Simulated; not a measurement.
## Point defect: Al vacancy in AlGaP2

Theory: DFT PBE, scalar-relativistic, plane waves, PAW. Run with 420 eV cutoff, 2×2×2 k-mesh, shifted by half a step, Gaussian smearing of 0.01 eV, collinear spin.

Host crystal, relaxed:

```
Al Ga P
1.0
     3.89608    0.00000    0.00000
     0.00000    3.89608    0.00000
     0.00000    0.00000    5.50200
Al Ga P
1 1 2
Direct
  0.50000 0.50000 0.50000
  0.00000 0.00000 0.00000
  0.00000 0.50000 0.25116
  0.50000 0.00000 0.74884
```

Supercell of 32 atoms, rows in host cell vectors: 0 2 1; 0 -2 1; 2 0 -1. Atoms relax at the host's cell, keeping the symmetry that the supercell leaves at the site. The cell is small, so energies carry finite-size errors of tenths of an eV. The host's Kohn–Sham gap is 1.63 eV. Atoms are taken from and returned to the elements' standard states. Charged cells are corrected for image charges with the computed static dielectric tensor (mean 11.6) and aligned with the host's potential at far atoms (alignment terms reach 0.77 eV; the program doubts the alignment in some charges, where it is up to 0.77 eV). No band-filling term is added, and the Fermi level counts from the host's valence band top.

Starting moments were lost in some runs.

Defect: Al vacancy at (0.500, 0.500, 0.500) of the host cell.

Task: What is the formation energy of the neutral defect?

Result: 5.06 eV.

Task: Does the neutral defect carry a moment, and how do its surroundings relax?

Result: It changes the cell's moment by 3.00 μB. The nearest neighbours before are 4 P at 2.38 Å; after relaxation the atoms near the site are 4 P at 2.35 Å; the largest move is 0.03 Å.

Task: Charges +1, 0, -1, -2, -3 were computed. Which is stable where in the gap?

Result: Among the charges computed the stable one is 0 at the valence band top, changing to -1 at 0.28 eV, changing to -2 at 0.79 eV, changing to -3 at 1.16 eV. In charge +1, -1, -2 the cell has partly filled bands: a level of the defect may be part filled, the carrier may sit in the host's bands, or levels may cross between the k points, so transitions that involve it are doubtful. Without the alignment that the program doubts, the level (0/-1) would lie at -0.05 eV, outside the gap, so these runs don't decide whether the defect changes charge there. Levels between neighbouring charges: (+1/0) -0.24 eV, (0/-1) 0.28 eV, (-1/-2) 0.79 eV, (-2/-3) 1.16 eV.

Run times: 9 of the runs behind this took 1.9 s to 2.3 min of wall time each (median 82 s), on 1 to 4 threads of Arm Neoverse V1 or Arm Neoverse V2 (where recorded). Among them: PBE single point (32 atoms), 7.1 s on 4 threads; PBE relaxation (5 runs, 31 atoms), 82 s to 2.3 min each on 4 threads. Launch command of the longest: `dft run input.yaml --threads 4 --pin off --max-ram 6144MiB --backend cpu --events-out ev --progress --plain --runs-dir out`. The times give a sense of scale, and aren't a controlled comparison. Some machines were shared, so the times are rough. The program was a development build.
